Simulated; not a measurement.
Runs of the program on SrAs2Pd2. The structure is tetragonal, space group I4/mmm (No. 139). Conventional cell: a = 4.398 Å, b = 4.398 Å, c = 10.309 Å, α = 90.00°, β = 90.00°, γ = 90.00°. Around Pd (site symmetry -4m2) lie 4 As at 2.56 Å. Around Sr (site symmetry 4/mmm) lie 8 As at 3.36 Å and 8 Pd at 3.39 Å. As (site symmetry 4mm) is surrounded by 1 As at 2.55 Å and 4 Pd at 2.56 Å. The cell is a database's computed one.

| task | level | spin | cell | k mesh | cutoff (eV) | points for each segment of the path | gap on the mesh (eV) | pressure (GPa) | relaxed volume (Å³/atom) | largest force (eV/Å) |
| --- | --- | --- | --- | --- | --- | --- | --- | --- | --- | --- |
| relaxation of cell and atoms | revPBE | off | relaxed | 9 × 9 × 9 | 420 | - | none | 0.0 | 20.87 | 0.01 |
| band structure | r2SCAN | off | as given | 9 × 9 × 9 | 500 | 14 | none | -0.2 | - | (b) |
| band structure | revPBE | off | as given | 9 × 9 × 9 | 420 | 14 | none | 3.8 | - | (a) |
| band structure | r2SCAN | SOC, no magnetisation | as given | 7 × 7 × 7 | 500 | 14 | none | -0.2 | - | 0.06 |
| band structure | BLYP | off | as given | 9 × 9 × 9 | 420 | 14 | none | 7.9 | - | 0.19 |
| relaxation of cell and atoms | BLYP | off | relaxed | 9 × 9 × 9 | 420 | - | none | 0.0 | 21.89 | - |

Alike in all rows: potentials or basis built-in PAW; smearing fermi-dirac 0.05 eV.

Task: Fill in the values left out.

Result: (a) 0.08; (b) 0.02.

Caveats: the PAW data sets come from PBE, with cores solved anew for the run's functional, which leaves a small shift of forces and pressure; the plane-wave basis is chosen anew once the cell has moved, so the energies of steps on either side of that aren't comparable (some runs).

A k mesh can miss the band edges, and rows without SOC leave out spin-orbit coupling on As, Pd, Sr.

A gap of «none» marks a metal or a gap under the smearing width.

Runs at the PBE level aren't shown here.

Wall times with 5 atoms in the input: BLYP band structure, 7.3 s; revPBE band structure, 9.1 s; r2SCAN band structure, 12 s; revPBE cell relaxation, 16 s; BLYP cell relaxation, 18 s; r2SCAN band structure with spin-orbit coupling, 2 min. They ran on 2 threads of AMD EPYC 9R45 (Zen 5). Launch command: `dft run input.yaml --threads 2 --pin off --max-ram 5632MiB --backend cpu --events-out ev --progress --plain --runs-dir out`. This isn't a like-for-like benchmark. The hosts were shared with other jobs. The program was a development build.
